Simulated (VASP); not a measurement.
**BaHg: relaxation of cell and atoms with PBE**

The system is BaHg.

```
Ba Hg
1.0
     4.17876    0.00000    0.00000
     0.00000    4.17876    0.00000
     0.00000    0.00000    4.17876
Ba Hg
1 1
Direct
  0.00000 0.00000 0.00000
  0.50000 0.50000 0.50000
```

The cell comes from a database or a generator and needn't be the stable form of this composition.

```json
{"Program": "VASP 6.6.1", "Task": "relaxation of cell and atoms", "Functional": "PBE", "Potentials or basis": "VASP PAW PBE potentials, release 64 (Ba_sv, Hg)", "Cutoff": "600 eV", "k mesh": "10 × 10 × 10", "Occupations": "gaussian, width 0.1 eV", "Spin": "no spin polarisation", "Dipole correction": "no", "Further INCAR settings": "ALGO = Normal; EDIFF = 1e-07; IBRION = 2; EDIFFG = -0.005; NSW = 100; ISIF = 3"}
```

* Relaxed volume: 37.61 Å³/atom
* Relaxed cell: a = 4.221 Å, b = 4.221 Å, c = 4.221 Å, α = 90.00°, β = 90.00°, γ = 90.00°
* Space group after relaxing (to 0.05 Å): Pm-3m (No. 221)
* Energy gained by relaxing: 2.5 meV/atom
* Ionic steps: 3
* Pressure after relaxing: 0.0 GPa
* Band gap on the k mesh: none (metal or under the smearing width)

The path:
| step | energy change (eV) | largest force (eV/Å) | pressure (GPa) | volume (Å³) |
| --- | --- | --- | --- | --- |
| 1 | 0.0000 | 0.0000 | 0.74 | 72.97 |
| 2 | -0.0048 | 0.0000 | 0.14 | 74.77 |
| 3 | -0.0050 | 0.0000 | -0.01 | 75.22 |

Final structure:
```cif
data_structure
_symmetry_space_group_name_H-M 'P 1'
_symmetry_Int_Tables_number 1
_cell_length_a 4.2213
_cell_length_b 4.2213
_cell_length_c 4.2213
_cell_angle_alpha 90.000
_cell_angle_beta 90.000
_cell_angle_gamma 90.000
_cell_volume 75.22
loop_
_atom_site_label
_atom_site_type_symbol
_atom_site_fract_x
_atom_site_fract_y
_atom_site_fract_z
_atom_site_occupancy
Ba1 Ba 0.00000 0.00000 0.00000 1
Hg1 Hg 0.50000 0.50000 0.50000 1
```

Levels at points of the mesh, in eV from the Fermi level:
| k point | band 9 | band 10 | band 11 | band 12 | band 13 | band 14 |
| --- | --- | --- | --- | --- | --- | --- |
| (0.00, 0.00, 0.00) | -6.95 | -6.03 | 0.83 | 0.83 | 3.83 | 3.83 |
| (0.50, 0.00, 0.00) | -6.91 | -4.26 | -1.91 | 1.00 | 1.58 | 1.58 |
| (0.50, 0.50, 0.00) | -6.78 | -4.39 | 0.60 | 0.60 | 1.17 | 3.33 |
| (0.50, 0.50, 0.50) | -6.77 | -2.99 | -1.11 | -1.11 | -1.11 | 5.71 |

Wall time 120 s on 1 thread of Intel(R) Xeon(R) Platinum 8559C (Emerald Rapids) (shared host), peak memory 0.28 GiB.

The run has no spin-orbit coupling, so splittings on Ba, Hg are missing.
